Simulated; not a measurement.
Runs of the program on CuAu3. Symmetry: Pm-3m, No. 221, cubic system. Conventional cell: a = 3.980 Å, b = 3.980 Å, c = 3.980 Å, α = 90.00°, β = 90.00°, γ = 90.00°. Au (site symmetry 4/mmm) is surrounded by 8 Au at 2.81 Å and 4 Cu at 2.81 Å. Cu (site symmetry m-3m) is surrounded by 12 Au at 2.81 Å.

```csv
task,level,cutoff (eV),basis error allowed,V0 of scaled cells (Å³/atom),B0 (GPa)
equation of state,LDA,-,0.002 eV/atom,15.24,195
equation of state,PBEsol,-,0.001 eV/atom,15.67,175
equation of state,r2SCAN,-,0.002 eV/atom,(a),154
equation of state,PBEsol,-,0.002 eV/atom,15.67,175
```

Alike in all rows: potentials or basis all-electron LAPW, scalar-relativistic; no spin polarisation; cell as given; k mesh 7 × 7 × 7; smearing fermi-dirac 0.05 eV.

Problem. Estimate the missing entries.

Solution. (a) 16.09.

Not every run made on this cell is shown here.

Time and hardware: 4 timed runs behind this (inputs of 4 atoms) needed 2.7 to 3.6 min of wall time each, on 2 threads of Arm Neoverse V1 or Intel Xeon Platinum 8259CL (Skylake/Cascade Lake). The hosts were shared, and the program was a development build.
